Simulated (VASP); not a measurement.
B5H9:

```
CELL_PARAMETERS angstrom
-3.62297 3.62297 2.65504
3.62297 -3.62297 2.65504
3.62297 3.62297 -2.65504
ATOMIC_POSITIONS crystal
B 0.23037 0.23037 0.00000
B 0.19335 0.01893 0.17442
B 0.84452 0.01893 0.82558
B 0.01893 0.19335 0.17442
B 0.01893 0.84452 0.82558
H 0.45312 0.45312 0.00000
H 0.38119 0.04467 0.33653
H 0.70814 0.04467 0.66347
H 0.04467 0.38119 0.33653
H 0.04467 0.70814 0.66347
H 0.98120 0.71835 0.00000
H 0.71835 0.98120 0.00000
H 0.71835 0.71835 0.73715
H 0.98120 0.98120 0.26285
```

The cell comes from a database or a generator and needn't be the stable form of this composition.

Base run:

* Program: VASP 6.6.1
* Functional: PBE
* Potentials or basis: VASP PAW PBE potentials, release 64 (B, H)
* Cutoff: 520 eV
* k mesh: 7 × 7 × 7
* Occupations: fermi-dirac, width 0.05 eV
* Spin: no spin polarisation

Its results: band gap on the k mesh 5.72 eV, indirect (least direct gap 5.91 eV); pressure 1.0 GPa; largest force 0.172 eV/Å.

Q: The run is repeated on the same cell with these changes: functional from PBE to PBEsol. What comes out?

A: Band gap on the k mesh 5.65 eV, indirect (least direct gap 5.84 eV); pressure 0.8 GPa; largest force 0.431 eV/Å.

Caveats: an odd mesh through Γ misses points on the zone boundary, where band edges often lie; the PAW data sets were made with another functional, which shifts forces and pressure a little (some runs).

Of two timed runs behind this (inputs of 14 atoms), the shorter took 2.5 min of wall time and the longer 2.7 min, on one MPI rank of Intel Xeon 6975P-C (Granite Rapids). Launch command: `mpirun -np 1 vasp_std > vasp.out`. The hosts were shared, so the times are rough.
